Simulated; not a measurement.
## Structure optimisation: beryllium, hcp

All numbers below come from DFT, revPBE, plane waves (420 eV) with PAW, scalar-relativistic. (PAW data from PBE, frozen cores regenerated.)

k-point mesh 16×16×9, Fermi-Dirac smearing 0.1 eV, no spin polarisation. Cell and atoms relax.

Starting structure:

```yaml
crystal:
  lattice:
    - [2.2865984029, 0.0, 0.0]
    - [-1.1432992015, 1.9802523052, 0.0]
    - [0.0, 0.0, 3.5833]
  atoms:
    - { symbol: Be, position: [0.3333333333, 0.6666666667, 0.25] }
    - { symbol: Be, position: [0.6666666667, 0.3333333333, 0.75] }
hamiltonian:
  xc: revpbe
  pseudopotentials:
    kind: paw
    paw:
      Be: "pseudopotentials/Be.paw"
basis:
  ecutwfc: 420
  fft_grid_basis: typed
kpoints:
  mp_grid: { grid: [16, 16, 9], shift: [0, 0, 0] }
magnetization:
  spin_polarized: false
scf:
  occupations: { method: fermi_dirac, width: 0.1 }
relax:
  max_steps: 60
  f_tol: 0.01
  cell: {}
```

Question: The pressure at the start is -0.4 GPa. By how much does the volume change?

Answer: From 8.11 to 8.08 Å³ per atom, -0.4 %. The final cell has a = 2.283 Å, c = 3.583 Å (c/a = 1.570).

Question: How much energy does the relaxation gain?

Answer: 0.0 meV per atom.

Cost: the revPBE relaxation behind this (2 atoms in its input) took 6.7 s of wall time on one thread (processor not recorded). The program was a development build.
